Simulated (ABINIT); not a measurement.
SrC2:

```
Sr C
1.0
    -2.05715    2.05715    3.38300
     2.05715   -2.05715    3.38300
     2.05715    2.05715   -3.38300
Sr C
1 2
Direct
  0.00000 0.00000 0.00000
  0.58800 0.58800 0.00000
  0.41200 0.41200 0.00000
```

Base run:

- Program: ABINIT 10.8.3 (patched build)
- Functional: LDA
- Potentials or basis: JTH PAW LDA v2.0
- Cutoff: 517 eV
- k mesh: 9 × 9 × 9
- Occupations: fermi-dirac, width 0.05 eV
- Spin: no spin polarisation

Its results: band gap on the k mesh 1.81 eV, indirect (least direct gap 2.58 eV); pressure 2.7 GPa; largest force 6.207 eV/Å.

Q: The run is repeated on the same cell with these changes: functional from LDA to PBEsol; potentials or basis from JTH PAW LDA v2.0 to PseudoDojo NC SR PBEsol v0.4.1 standard; cutoff from 517 eV to 1116 eV. What comes out?

A: Band gap on the k mesh 1.84 eV, indirect (least direct gap 2.61 eV); pressure 5.2 GPa; largest force 6.851 eV/Å.

Caveats: forces of over 1 eV/Å show positions far from the minimum, so gaps and moduli don't describe the material at rest; the atomic spheres overlap (some runs).

A k mesh can miss the band edges.

Not every run made on this cell is shown here.

Wall times with 3 atoms in the input: LDA band structure, 23 s; PBEsol band structure, 77 s. They ran on 4 MPI ranks of Arm Neoverse V2. Launch command: `mpirun --bind-to none -np 4 abinit run.abi > log 2>&1`. Each time covers all that its run computed. The hosts were shared with other jobs.
